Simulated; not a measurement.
## ZrB: competing structures

Theory: DFT r2SCAN, scalar-relativistic, plane waves, PAW. Settings: cutoff 500 eV, Γ-centred meshes no coarser than 0.19 Å⁻¹ for metals and 0.3 Å⁻¹ for insulators (2π included), Gaussian smearing.

All energies are static (0 K, no zero-point motion). Only the structures computed here compete, so a lower one can exist. For metals, differences of a few meV/atom aren't resolved. No run is spin-polarised.

```
#                  started from         space group  atoms  V (Å³/atom)  ΔE (meV/atom)  gap on mesh (eV)
1                 database cell     Fm-3m (No. 225)      2         14.8              0              0.00
2  sites of a reported TiP cell  P6_3/mmc (No. 194)      8         15.3            266              0.00
3         caesium chloride type     Pm-3m (No. 221)      2         13.9            571              0.00
```

The lowest structure: Space group Fm-3m (No. 225), cubic, a = 4.912 Å. Zr is coordinated by 6 B at 2.46 Å; B has 6 Zr at 2.46 Å. Its energy against the elements is -0.44 eV/atom. The zero of energy is the lowest elemental structures computed at the same level; no fitted shifts are applied.

```cif
data_structure
_symmetry_space_group_name_H-M 'Fm-3m'
_symmetry_Int_Tables_number 225
_cell_length_a 4.9119
_cell_length_b 4.9119
_cell_length_c 4.9119
_cell_angle_alpha 90.000
_cell_angle_beta 90.000
_cell_angle_gamma 90.000
_cell_volume 118.51
loop_
_atom_site_label
_atom_site_type_symbol
_atom_site_symmetry_multiplicity
_atom_site_Wyckoff_symbol
_atom_site_fract_x
_atom_site_fract_y
_atom_site_fract_z
_atom_site_occupancy
Zr1 Zr 4 a 0.00000 0.00000 0.00000 1
B1 B 4 b 0.50000 0.00000 0.00000 1
```

The second: Space group P6_3/mmc (No. 194), hexagonal, a = 3.423 Å, c = 12.088 Å. Around Zr lie 6 B at 2.42–2.56 Å; around B on Wyckoff site a (2 atoms of the primitive cell) lie 6 Zr at 2.42 Å; B on Wyckoff site d (2 atoms of the primitive cell) has 6 Zr at 2.56 Å.

Time and hardware: 8 of the runs behind this (inputs of 2 to 12 atoms) took 1.6 s to 4 min of wall time each (median 86 s), on 1 to 8 threads of Intel Xeon Platinum 8488C (Sapphire Rapids), where recorded. Launch command of the longest: `dft run input.yaml --threads 1 --pin off --max-ram 2560MiB --backend cpu --events-out ev --progress --plain --runs-dir out`. Some hosts were shared, so the times are rough. The program was a development build.
